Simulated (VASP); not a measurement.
# BP (P6_3mc) in VASP: a series of runs

One crystal, BP, is run at these levels: PBE; tasks: single point.

Program: VASP 6.6.1. These are calculated values, not measurements. Logs are shortened: lines on timing, memory, paths and dates and some standing lists are left out, and cuts for length are marked.

### 1 Starting point

The structure is hexagonal, space group P6_3mc (No. 186). Conventional cell: a = 3.188 Å, b = 3.188 Å, c = 5.290 Å, α = 90.00°, β = 90.00°, γ = 120.00°. Around P (site symmetry 3m) lie 4 B at 1.96 to 1.98 Å. B (site symmetry 3m) has 4 P at 1.96 to 1.98 Å as nearest neighbours.

Measurements of this composition are mostly on another form, of space group No. 216.

### 2 Single point, PBE

File INCAR:

```
SYSTEM = BP
  PREC = Accurate
  ENCUT = 800
  EDIFF = 1E-6
  ISMEAR = 0
  SIGMA = 0.05
  LREAL = Auto
  LASPH = .True.
  NELM = 100
  ALGO = Normal
  ISIF = 2
  LWAVE = .False.
  LCHARG = .False.
  GGA = PE
  NBANDS = 16
  ADDGRID = .False.
```

File KPOINTS:

```
Automatic mesh
0
Gamma
  5 5 3
  0 0 0
```

File POSCAR:

```
BP
1.0
    3.1883156361      0.0000000000      0.0000000000
   -1.5941578181      2.7611623362      0.0000000000
    0.0000000000      0.0000000000      5.2900735300
P B
2 2
Direct
    0.3333333333      0.6666666667      0.3745926600
    0.6666666667      0.3333333333      0.8745926600
    0.3333333333      0.6666666667      0.0004073400
    0.6666666667      0.3333333333      0.5004073400
```

Potentials or basis: VASP PAW PBE potentials, release 64 (P_h, B_h).

Run with:

```console
$ cat potpaw_PBE.64/P_h/POTCAR potpaw_PBE.64/B_h/POTCAR > POTCAR
$ mpirun -np 1 vasp_std > vasp.out
```

OUTCAR:

```text
SYSTEM = BP
   PREC = Accurate
   ENCUT = 800
   EDIFF = 1E-6
   ISMEAR = 0
   LREAL = Auto
   LASPH = .True.
   NELM = 100
   ISIF = 2
   GGA = PE

 Found     10 irreducible k-points:

 Following reciprocal coordinates:
            Coordinates               Weight
  0.000000  0.000000  0.000000      1.000000
  0.200000  0.000000  0.000000      6.000000
  0.400000  0.000000  0.000000      6.000000
  0.200000  0.200000  0.000000      6.000000
  0.400000  0.200000  0.000000      6.000000
  0.000000  0.000000  0.333333      2.000000
   k-points           NKPTS =     10   k-points in BZ     NKDIM =     10   number of bands    NBANDS=     16
   number of dos      NEDOS =    301   number of ions     NIONS =      4
   total plane-waves  NPLWV =  45000
   dimension x,y,z NGX =    30 NGY =   30 NGZ =   50
   dimension x,y,z NGXF=    60 NGYF=   60 NGZF=  100
   ions per type =               2   2
   NGX,Y,Z   is equivalent  to a cutoff of  15.64, 15.64, 15.71 a.u.
   NGXF,Y,Z  is equivalent  to a cutoff of  31.29, 31.29, 31.43 a.u.
 SYSTEM =  BP
   PREC   = accura    normal or accurate (medium, high low for compatibility)
   ISTART =      0    job   : 0-new  1-cont  2-samecut
   ICHARG =      2    charge: 1-file 2-atom 10-const
   ISPIN  =      1    spin polarized calculation?
   LNONCOLLINEAR =      F non collinear calculations
   LSORBIT =      F    spin-orbit coupling
   LASPH  =      T    aspherical Exc in radial PAW
   ENCUT  =  800.0 eV  58.80 Ry    7.67 a.u.   7.35  7.35 12.20*2*pi/ulx,y,z
   NELM   =    100;   NELMIN=  2; NELMDL= -5     # of ELM steps
   EDIFF  = 0.1E-05   stopping-criterion for ELM
   LREAL  =      T    real-space projection
   EDIFFG = 0.1E-04   stopping-criterion for IOM
   NSW    =      0    number of steps for IOM
   IBRION =     -1    ionic relax: 0-MD 1-quasi-New 2-CG
   NFREE  =      0    steps in history (QN), initial steepest desc. (CG)
   ISIF   =      2    stress and relaxation
   ISYM   =      2    0-nonsym 1-usesym 2-fastsym
   POTIM  = 0.5000    time-step for ionic-motion
   TEBEG  =    0.0;   TEEND  =   0.0 temperature during run
   PSTRESS=    0.0 pullay stress
   NELECT =      16.0000    total number of electrons
   NUPDOWN=      -1.0000    fix difference up-down
   EMIN   =  10.00;   EMAX   =-10.00  energy-range for DOS
   EFERMI =   0.00;   METHOD = LEGACY
   ISMEAR =     0;   SIGMA  =   0.05  broadening in eV -4-tet -1-fermi 0-gaus
   EFERMI_NEDOS =   21; number of points for ismear=-14 and -15
   IALGO  =     38    algorithm
   IMIX   =      4    mixing-type and parameters
     AMIX     =   0.40;   BMIX     =  1.00
     AMIX_MAG =   1.60;   BMIX_MAG =  1.00
  volume/ion in A,a.u.               =      11.64        78.57
  Fermi-wavevector in a.u.,A,eV,Ry     =   1.146594  2.166749 17.887292  1.314679
  Thomas-Fermi vector in A             =   2.283278
   LORBIT       =      0    0 simple, 1 ext, 2 COOP (PROOUT), +10 PAW based schemes
   GGA     = PE    functional components
   LHFCALC =     F    Hartree Fock is set to
   AEXX    =    0.0000 exact exchange contribution
   IVDW    =     0    specifies the selected vdW correction
   LEPSILON=     F    determine dielectric tensor
   LRPA    =     F    only Hartree local field effects (RPA)
 non-spin polarized calculation
 Gauss-broadening in eV      SIGMA  =   0.05
  energy-cutoff  :      800.00
  volume of cell :       46.57
 maximum number of plane-waves:      2419
 NGX is ok and might be reduce to    30
   NGX = 15   NGY = 15   NGZ = 25

 number of electron      16.0000000 magnetization

 Free energy of the ion-electron system (eV)
  ---------------------------------------------------
  ext. energy  EPLUGINS =         0.00000000
  ---------------------------------------------------
  free energy    TOTEN  =       -25.75032323 eV

  energy without entropy =      -25.75032323  energy(sigma->0) =      -25.75032323

 E-fermi :   9.0410     XC(G=0): -11.0391

 val. band max:        8.8040306664   @ k =   0.0000   0.0000   0.0000
 cond. band min:      10.1327688802   @ k =   0.4000   0.0000   0.0000
 fundamental gap:      1.3287382139
 Fermi energy:         9.0409611097

 k-point     1 :       0.0000    0.0000    0.0000
  band No.  band energies     occupation
      1      -7.0087      2.00000
      2      -3.7698      2.00000
      3      -0.5746      2.00000
      4       6.6836      2.00000
      5       6.6836      2.00000
      6       8.3639      2.00000
[... 8 lines left out ...]
     15      16.5929      0.00000
     16      18.0679      0.00000

 k-point     2 :       0.2000    0.0000    0.0000
  band No.  band energies     occupation
      1      -6.3653      2.00000
      2      -3.1809      2.00000
      3      -0.0460      2.00000
      4       3.7468      2.00000
      5       5.6471      2.00000
      6       6.2088      2.00000
[... 8 lines left out ...]
     15      16.5822      0.00000
     16      17.8560      0.00000

 k-point     3 :       0.4000    0.0000    0.0000
  band No.  band energies     occupation
      1      -4.5829      2.00000
      2      -2.0582      2.00000
      3       0.0307      2.00000
      4       1.9145      2.00000
      5       2.5533      2.00000
      6       4.5909      2.00000
[... 8 lines left out ...]
     15      18.1893      0.00000
     16      19.6704      0.00000

 k-point     4 :       0.2000    0.2000    0.0000
  band No.  band energies     occupation
      1      -5.1296      2.00000
      2      -2.1855      2.00000
      3       0.5209      2.00000
      4       2.1607      2.00000
      5       3.2057      2.00000
      6       4.0581      2.00000
[... 8 lines left out ...]
     15      16.9571      0.00000
     16      18.3950      0.00000

 k-point     5 :       0.4000    0.2000    0.0000
  band No.  band energies     occupation
      1      -3.3974      2.00000
      2      -2.2772      2.00000
      3       0.6145      2.00000
      4       1.7164      2.00000
      5       2.1076      2.00000
      6       3.1534      2.00000
[... 8 lines left out ...]
     15      18.0399      0.00000
     16      18.8357      0.00000

 k-point     6 :       0.0000    0.0000    0.3333
  band No.  band energies     occupation
      1      -6.5198      2.00000
      2      -5.1314      2.00000
      3       1.6805      2.00000
      4       5.5457      2.00000
      5       7.0671      2.00000
      6       7.0671      2.00000
[... 8 lines left out ...]
     15      17.7542      0.00000
     16      19.5870      0.00000

 [... further k-points ...]

------------------------ aborting loop because EDIFF is reached ----------------------------------------

  FORCE on cell =-STRESS in cart. coord.  units (eV):
  Direction    XX          YY          ZZ          XY          YZ          ZX
  --------------------------------------------------------------------------------------
  -------------------------------------------------------------------------------------
  Total        0.5750745      0.5750745      0.3095589     -0.0000000      0.0000000      0.0000000
  in kB       19.7842564     19.7842564     10.6497391     -0.0000000      0.0000000      0.0000000
  external PRESSURE =      16.7394173 kB  Pullay stress =       0.0000000 kB

 VOLUME and BASIS-vectors are now :
 -----------------------------------------------------------------------------
  energy-cutoff  :      800.00
  volume of cell :       46.57
      direct lattice vectors                 reciprocal lattice vectors
     3.188315636  0.000000000  0.000000000     0.313645233  0.181083160  0.000000000
    -1.594157818  2.761162336  0.000000000     0.000000000  0.362166319  0.000000000
     0.000000000  0.000000000  5.290073530     0.000000000  0.000000000  0.189033289

 POSITION                                       TOTAL-FORCE (eV/Angst)
 -----------------------------------------------------------------------------------
     -0.00000      1.84077      1.98162        -0.000000      0.000000      0.029789
      1.59416      0.92039      4.62666        -0.000000     -0.000000      0.029789
     -0.00000      1.84077      0.00215        -0.000000      0.000000     -0.029789
      1.59416      0.92039      2.64719         0.000000      0.000000     -0.029789
 -----------------------------------------------------------------------------------
    total drift:                               -0.000000     -0.000000      0.025904

  FREE ENERGIE OF THE ION-ELECTRON SYSTEM (eV)
  ---------------------------------------------------
  free  energy   TOTEN  =       -25.7503232273 eV

  energy  without entropy=      -25.7503232273  energy(sigma->0) =      -25.75032323
```

Run time: 23 s. Hardware: 1 thread of Intel Xeon Platinum 8375C at 2.90GHz (Ice Lake), shared host; peak memory 0.19 GiB.

The run converged, but some of its settings lie outside the range that counts as converged, so its numbers aren't taken as properties of the crystal.

What came out:

- Free energy: -25.7503 eV
- Largest force: 0.030 eV/Å
- Band gap on the k mesh: 1.33 eV, indirect (least direct gap 2.75 eV)

Caveat: the k mesh is coarse (spacing up to 0.46 Å⁻¹), so the values aren't converged; the cutoff is under 1.25 times the usual one of these potentials, so pressure, stress and relaxed cells hold a basis-set (Pulay) error; an odd mesh through Γ misses points on the zone boundary, where band edges often lie.

### 3 Single point, PBE

Edit INCAR of step 2 so:

```diff
@@ -3,6 +3,6 @@
   ENCUT = 800
-  EDIFF = 1E-6
+  EDIFF = 0.01
   ISMEAR = 0
   SIGMA = 0.05
-  LREAL = Auto
+  LREAL = .False.
   LASPH = .True.
```

KPOINTS is that of step 2.

POSCAR is that of step 2.

Potentials or basis: VASP PAW PBE potentials, release 64 (P_h, B_h).

Run with:

```console
$ cat potpaw_PBE.64/P_h/POTCAR potpaw_PBE.64/B_h/POTCAR > POTCAR
$ mpirun -np 1 vasp_std > vasp.out
```

OUTCAR:

```text
SYSTEM = BP
   PREC = Accurate
   ENCUT = 800
   EDIFF = 0.01
   ISMEAR = 0
   LREAL = .False.
   LASPH = .True.
   NELM = 100
   ISIF = 2
   GGA = PE

 Found     10 irreducible k-points:

 Following reciprocal coordinates:
            Coordinates               Weight
  0.000000  0.000000  0.000000      1.000000
  0.200000  0.000000  0.000000      6.000000
  0.400000  0.000000  0.000000      6.000000
  0.200000  0.200000  0.000000      6.000000
  0.400000  0.200000  0.000000      6.000000
  0.000000  0.000000  0.333333      2.000000
   k-points           NKPTS =     10   k-points in BZ     NKDIM =     10   number of bands    NBANDS=     16
   number of dos      NEDOS =    301   number of ions     NIONS =      4
   total plane-waves  NPLWV =  45000
   dimension x,y,z NGX =    30 NGY =   30 NGZ =   50
   dimension x,y,z NGXF=    60 NGYF=   60 NGZF=  100
   ions per type =               2   2
   NGX,Y,Z   is equivalent  to a cutoff of  15.64, 15.64, 15.71 a.u.
   NGXF,Y,Z  is equivalent  to a cutoff of  31.29, 31.29, 31.43 a.u.
 SYSTEM =  BP
   PREC   = accura    normal or accurate (medium, high low for compatibility)
   ISTART =      0    job   : 0-new  1-cont  2-samecut
   ICHARG =      2    charge: 1-file 2-atom 10-const
   ISPIN  =      1    spin polarized calculation?
   LNONCOLLINEAR =      F non collinear calculations
[... 62 lines left out ...]
  band No.  band energies     occupation
      1      -7.0100      2.00000
      2      -3.7703      2.00000
      3      -0.5761      2.00000
      4       6.6861      2.00000
      5       6.6861      2.00000
      6       8.3658      2.00000
[... 91 lines left out ...]
      3       1.6798      2.00000
      4       5.5463      2.00000
      5       7.0698      2.00000
      6       7.0698      2.00000
[... 8 lines left out ...]
     15      17.7584      0.00000
     16      19.6758      0.00000

 [... further k-points ...]

------------------------ aborting loop because EDIFF is reached ----------------------------------------

  FORCE on cell =-STRESS in cart. coord.  units (eV):
  Direction    XX          YY          ZZ          XY          YZ          ZX
  --------------------------------------------------------------------------------------
  -------------------------------------------------------------------------------------
  Total        0.5553607      0.5553607      0.2737935     -0.0000000      0.0000000     -0.0000000
  in kB       19.1060443     19.1060443      9.4193020     -0.0000000      0.0000000     -0.0000000
  external PRESSURE =      15.8771302 kB  Pullay stress =       0.0000000 kB

 VOLUME and BASIS-vectors are now :
 -----------------------------------------------------------------------------
  energy-cutoff  :      800.00
  volume of cell :       46.57
      direct lattice vectors                 reciprocal lattice vectors
     3.188315636  0.000000000  0.000000000     0.313645233  0.181083160  0.000000000
    -1.594157818  2.761162336  0.000000000     0.000000000  0.362166319  0.000000000
     0.000000000  0.000000000  5.290073530     0.000000000  0.000000000  0.189033289

 POSITION                                       TOTAL-FORCE (eV/Angst)
 -----------------------------------------------------------------------------------
     -0.00000      1.84077      1.98162         0.000000      0.000000      0.022447
      1.59416      0.92039      4.62666        -0.000000     -0.000000      0.022447
     -0.00000      1.84077      0.00215         0.000000      0.000000     -0.022447
      1.59416      0.92039      2.64719        -0.000000     -0.000000     -0.022447
 -----------------------------------------------------------------------------------
    total drift:                               -0.000000     -0.000000      0.002411

  FREE ENERGIE OF THE ION-ELECTRON SYSTEM (eV)
  ---------------------------------------------------
  free  energy   TOTEN  =       -25.7483527612 eV

  energy  without entropy=      -25.7483527612  energy(sigma->0) =      -25.74835276
```

OSZICAR:

```text
N       E                     dE             d eps       ncg     rms          rms(c)
DAV:   1     0.356743925994E+02    0.35674E+02   -0.91336E+03   320   0.126E+03
DAV:   2    -0.240055090092E+02   -0.59680E+02   -0.53598E+02   456   0.167E+02
DAV:   3    -0.270965222663E+02   -0.30910E+01   -0.30625E+01   448   0.361E+01
DAV:   4    -0.271379574100E+02   -0.41435E-01   -0.41427E-01   400   0.508E+00
DAV:   5    -0.271386337006E+02   -0.67629E-03   -0.67606E-03   392   0.682E-01    0.645E+00
DAV:   6    -0.259317769171E+02    0.12069E+01   -0.11746E+00   448   0.649E+00    0.300E+00
DAV:   7    -0.257613924549E+02    0.17038E+00   -0.49418E-01   472   0.426E+00    0.108E+00
DAV:   8    -0.257480811904E+02    0.13311E-01   -0.58815E-02   392   0.150E+00    0.212E-01
DAV:   9    -0.257483527612E+02   -0.27157E-03   -0.42426E-03   248   0.484E-01
   1 F= -.25748353E+02 E0= -.25748353E+02  d E =-.260342E-12
```

stdout:

```text
POSCAR found type information on POSCAR P B
 POSCAR found :  2 types and       4 ions
 scaLAPACK will be used
 LDA part: xc-table for (Slater+PW92), standard interpolation
 POSCAR, INCAR and KPOINTS ok, starting setup
 FFT: planning ... GRIDC
 FFT: planning ... GRID_SOFT
 FFT: planning ... GRID
 WAVECAR not read
 entering main loop
```

Wall time 12 s (1 thread of Intel Xeon Platinum 8375C at 2.90GHz (Ice Lake), shared host); peak memory 0.19 GiB.

The run converged, but some of its settings lie outside the range that counts as converged, so its numbers aren't taken as properties of the crystal.

What came out:

```
Free energy            : -25.7484 eV
Largest force          : 0.022 eV/Å
Band gap on the k mesh : 1.32 eV, indirect (least direct gap 2.74 eV)
```

Caveat: the k mesh is coarse (spacing up to 0.46 Å⁻¹), so the values aren't converged; the cutoff is under 1.25 times the usual one of these potentials, so pressure, stress and relaxed cells hold a basis-set (Pulay) error; an odd mesh through Γ misses points on the zone boundary, where band edges often lie.

### 4 Single point, PBE

Edit INCAR of step 3 so:

```diff
@@ -3,3 +3,3 @@
   ENCUT = 800
-  EDIFF = 0.01
+  EDIFF = 0.001
   ISMEAR = 0
```

KPOINTS is that of step 3.

POSCAR is that of step 3.

Run with:

```console
$ cat potpaw_PBE.64/P_h/POTCAR potpaw_PBE.64/B_h/POTCAR > POTCAR
$ mpirun -np 1 vasp_std > vasp.out
```

Run time: 12 s. Hardware: 1 thread of Intel Xeon Platinum 8375C at 2.90GHz (Ice Lake), shared host; peak memory 0.19 GiB.

The run converged, but some of its settings lie outside the range that counts as converged, so its numbers aren't taken as properties of the crystal.

What came out:

- Free energy: -25.7484 eV
- Largest force: 0.023 eV/Å
- Band gap on the k mesh: 1.32 eV, indirect (least direct gap 2.74 eV)

Caveat: the k mesh is coarse (spacing up to 0.46 Å⁻¹), so the values aren't converged; the cutoff is under 1.25 times the usual one of these potentials, so pressure, stress and relaxed cells hold a basis-set (Pulay) error; an odd mesh through Γ misses points on the zone boundary, where band edges often lie.

### 5 Single point, PBE

Edit INCAR of step 4 so:

```diff
@@ -3,3 +3,3 @@
   ENCUT = 800
-  EDIFF = 0.001
+  EDIFF = 1E-4
   ISMEAR = 0
```

KPOINTS is that of step 4.

POSCAR is that of step 4.

Run with:

```console
$ cat potpaw_PBE.64/P_h/POTCAR potpaw_PBE.64/B_h/POTCAR > POTCAR
$ mpirun -np 1 vasp_std > vasp.out
```

Run time: 14 s. Hardware: 1 thread of Intel Xeon Platinum 8375C at 2.90GHz (Ice Lake), shared host; peak memory 0.19 GiB.

These settings aren't checked as converged: the numbers below hold their error.

Results:

```
Free energy            : -25.7486 eV
Largest force          : 0.024 eV/Å
Band gap on the k mesh : 1.33 eV, indirect (least direct gap 2.75 eV)
```

Caveat: the k mesh is coarse (spacing up to 0.46 Å⁻¹), so the values aren't converged; the cutoff is under 1.25 times the usual one of these potentials, so pressure, stress and relaxed cells hold a basis-set (Pulay) error; an odd mesh through Γ misses points on the zone boundary, where band edges often lie.
